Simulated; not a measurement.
A failed SCF run of Ni

Ni is taken as an experimental structure (space group Fm-3m), 1 atom in the cell. Source: COD entry 9012965; the sample's temperature and pressure aren't taken into account, and it need not be the stable phase.

The calculation used DFT, PBE, PAW, plane waves, scalar-relativistic in a development build ahead of 0.2.0.

```yaml
crystal:
  lattice:
    - [0.0, 1.7585, 1.7585]
    - [1.7585, 0.0, 1.7585]
    - [1.7585, 1.7585, 0.0]
  atoms:
    - { symbol: Ni, position: [0.0, 0.0, 0.0], spin: 2.0 }
magnetization:
  spin_polarized: true
hamiltonian:
  xc: pbe
  pseudopotentials: { kind: paw }
basis:
  ecutwfc: 420
kpoints:
  mp_grid: { grid: [12, 12, 12] }
scf:
  occupations: { method: gaussian, width: 0.1 }
  lower_state_search: "off"
  algorithm: density_mixing
  max_iter: 60
  mixing: { algorithm: anderson, ndim: 1, beta: 1.0, preconditioner: kerker }
output:
  forces: true
  stress: true
```

The starting density is a sum of atomic densities.

With one magnetic atom in the cell its copies can only be parallel; orders in a larger cell may lie lower. Only one magnetic start was run, with no search, so the state need not be the lowest.

Command:
```sh
dft run input.yaml --threads 2 --pin off --max-ram 5120MiB --backend cpu --events-out ev --progress --plain --runs-dir out
```

It took 12 s on 2 threads of Arm Neoverse V1 (shared host), peak memory 0.23 GiB.

```
SCF iter   1: F=—  HF=-5839.446293 eV  |F-HF|=—  |Δ(HF+E_count)|=         —  Δρ=1.23e-1 (↑1.15e-1 ↓1.23e-1)  dr2=6.94e-3  dr2_m=1.41e0  M=0.955 μB ∫|m|=1.054 μB  β_m=1.91  ethr=3.97e-5  ⟨swp⟩=1.0  Hψ=13748  notcnv=0
Mixer restart at iter 1: flushing history
spin-set hold released at iteration 1 (the charge has settled, or the pull on large starting moments outlasts its swing): the magnetisation degrees of freedom join the quasi-Newton model from the next iteration; the mixer history was flushed
SCF iter   2: F=—  HF=-5839.216803 eV  |F-HF|=—  |Δ(HF+E_count)|=   2.29e-1  Δρ=8.92e-2 (↑8.92e-2 ↓6.27e-2)  dr2=5.64e-2  dr2_m=5.70e-1  M=0.690 μB ∫|m|=0.900 μB  β_m=1.00  ethr=3.86e-5  ⟨swp⟩=2.5  Hψ=4123  notcnv=0
SCF iter   3: F=—  HF=-5839.741702 eV  |F-HF|=—  |Δ(HF+E_count)|=   5.25e-1  Δρ=2.62e-2 (↑2.62e-2 ↓1.40e-2)  dr2=8.05e-2  dr2_m=4.30e-3  M=0.713 μB ∫|m|=0.842 μB  β_m=4.00  ethr=3.86e-5  ⟨swp⟩=2.5  Hψ=4575  notcnv=0
SCF iter   4: F=—  HF=-5839.808851 eV  |F-HF|=—  |Δ(HF+E_count)|=   6.71e-2  Δρ=4.91e-2 (↑4.91e-2 ↓3.88e-2)  dr2=4.05e-1  dr2_m=7.18e-3  M=0.682 μB ∫|m|=0.741 μB  β_m=4.00  ethr=3.86e-5  ⟨swp⟩=3.4  Hψ=5770  notcnv=0  defer=48
SCF iter   5: F=—  HF=-5840.180330 eV  |F-HF|=—  |Δ(HF+E_count)|=   3.71e-1  Δρ=1.01e-1 (↑9.69e-2 ↓1.01e-1)  dr2=2.01e0  dr2_m=4.16e-2  M=0.704 μB ∫|m|=0.884 μB  β_m=1.19  ethr=3.86e-5  ⟨swp⟩=3.7  Hψ=6788  notcnv=0  defer=81
SCF iter   6: F=—  HF=-5842.281129 eV  |F-HF|=—  |Δ(HF+E_count)|=    2.10e0  Δρ=2.69e-1 (↑1.70e-1 ↓2.69e-1)  dr2=1.02e1  dr2_m=2.76e-1  M=0.421 μB ∫|m|=0.545 μB  β_m=2.21  ethr=3.86e-5  ⟨swp⟩=4.3  Hψ=7972  notcnv=0  defer=76
SCF iter   7: F=—  HF=-5852.347537 eV  |F-HF|=—  |Δ(HF+E_count)|=    1.01e1  Δρ=5.10e-1 (↑4.06e-1 ↓5.10e-1)  dr2=4.47e1  dr2_m=3.32e-1  M=0.482 μB ∫|m|=0.523 μB  β_m=1.00  ethr=3.86e-5  ⟨swp⟩=5.4  Hψ=9513  notcnv=0  defer=97
SCF iter   8: F=—  HF=-5889.578753 eV  |F-HF|=—  |Δ(HF+E_count)|=    3.72e1  Δρ=8.72e-1 (↑7.26e-1 ↓8.72e-1)  dr2=1.28e2  dr2_m=6.04e-1  M=0.000 μB ∫|m|=0.025 μB  β_m=1.00  ethr=3.86e-5  ⟨swp⟩=6.2  Hψ=10419  notcnv=0  defer=92
[... 42 iterations left out ...]
SCF iter  51: F=—  HF=-6180.503818 eV  |F-HF|=—  |Δ(HF+E_count)|=    4.83e1  Δρ=1.64e0 (↑1.64e0 ↓1.64e0)  dr2=4.96e2  dr2_m=9.86e-10  M=-0.000 μB ∫|m|=0.000 μB  β_m=1.00  ethr=3.86e-5  ⟨swp⟩=7.3  Hψ=12603  notcnv=0  defer=144
SCF iter  52: F=—  HF=-6228.852492 eV  |F-HF|=—  |Δ(HF+E_count)|=    4.83e1  Δρ=1.64e0 (↑1.64e0 ↓1.64e0)  dr2=4.96e2  dr2_m=8.70e-10  M=0.000 μB ∫|m|=0.000 μB  β_m=1.00  ethr=3.86e-5  ⟨swp⟩=5.8  Hψ=9725  notcnv=0  defer=108
SCF iter  53: F=—  HF=-6180.504452 eV  |F-HF|=—  |Δ(HF+E_count)|=    4.83e1  Δρ=1.64e0 (↑1.64e0 ↓1.64e0)  dr2=4.96e2  dr2_m=1.33e-10  M=-0.000 μB ∫|m|=0.000 μB  β_m=1.00  ethr=3.86e-5  ⟨swp⟩=7.3  Hψ=12498  notcnv=0  defer=145
SCF iter  54: F=—  HF=-6228.854659 eV  |F-HF|=—  |Δ(HF+E_count)|=    4.84e1  Δρ=1.64e0 (↑1.64e0 ↓1.64e0)  dr2=4.96e2  dr2_m=1.44e-10  M=0.000 μB ∫|m|=0.000 μB  β_m=1.00  ethr=3.86e-5  ⟨swp⟩=5.7  Hψ=9677  notcnv=0  defer=108
SCF iter  55: F=—  HF=-6180.505201 eV  |F-HF|=—  |Δ(HF+E_count)|=    4.83e1  Δρ=1.64e0 (↑1.64e0 ↓1.64e0)  dr2=4.96e2  dr2_m=5.72e-10  M=-0.000 μB ∫|m|=0.000 μB  β_m=1.00  ethr=3.86e-5  ⟨swp⟩=7.2  Hψ=12240  notcnv=0  defer=144
SCF iter  56: F=—  HF=-6228.854648 eV  |F-HF|=—  |Δ(HF+E_count)|=    4.83e1  Δρ=1.64e0 (↑1.64e0 ↓1.64e0)  dr2=4.96e2  dr2_m=5.67e-10  M=0.000 μB ∫|m|=0.000 μB  β_m=1.00  ethr=3.86e-5  ⟨swp⟩=5.7  Hψ=9706  notcnv=0  defer=108
SCF iter  57: F=—  HF=-6180.505079 eV  |F-HF|=—  |Δ(HF+E_count)|=    4.83e1  Δρ=1.64e0 (↑1.64e0 ↓1.64e0)  dr2=4.96e2  dr2_m=2.72e-10  M=-0.000 μB ∫|m|=0.000 μB  β_m=1.00  ethr=3.86e-5  ⟨swp⟩=7.1  Hψ=12201  notcnv=0  defer=144
SCF iter  58: F=—  HF=-6228.853978 eV  |F-HF|=—  |Δ(HF+E_count)|=    4.83e1  Δρ=1.64e0 (↑1.64e0 ↓1.64e0)  dr2=4.96e2  dr2_m=2.68e-10  M=0.000 μB ∫|m|=0.000 μB  β_m=1.00  ethr=3.86e-5  ⟨swp⟩=1.0  Hψ=12207  notcnv=0
SCF iter  59: F=—  HF=-6180.504697 eV  |F-HF|=—  |Δ(HF+E_count)|=    4.83e1  Δρ=1.64e0 (↑1.64e0 ↓1.64e0)  dr2=4.96e2  dr2_m=2.24e-11  M=-0.000 μB ∫|m|=0.000 μB  β_m=1.00  ethr=3.86e-5  ⟨swp⟩=15.3  Hψ=39052  notcnv=0
SCF iter  60: F=—  HF=-6228.851783 eV  |F-HF|=—  |Δ(HF+E_count)|=    4.83e1  Δρ=1.64e0 (↑1.64e0 ↓1.64e0)  dr2=4.96e2  dr2_m=4.47e-14  M=0.000 μB ∫|m|=0.000 μB  β_m=1.00  ethr=3.86e-5  ⟨swp⟩=8.3  Hψ=32314  notcnv=0
did not converge after 60 iterations: dr2 = 4.96e2 (threshold 1.00e-7), under the density mixer `anderson` [...]
```

Task: Diagnose the failure and say what to change.

Result: The run falls into a cycle of 2 steps and the residual stays around 5e+02 eV: the energy estimate swings by 48 eV, as each step overshoots and the next one undoes it. The setting at fault is “linear mixing, β 1.0, Kerker”: with the default settings (MSR1 mixing, preconditioner none) the same cell converges in 9 iterations, spin-polarised, site moments Ni1 0.73 μB, total 0.69 μB per cell, no gap on the k-mesh. Simple mixing is stable only while β stays under 2 divided by the largest eigenvalue of the (preconditioned) dielectric matrix; here it overshoots. Changes that cure it: a switch to direct minimisation allowed after 20 iterations, with a limit of 60 (29 iterations); β lowered to 0.25 (43 iterations); mixing history raised to 8 (15 iterations). No help: preconditioner removed (cycles, last residual 2e+03 eV).
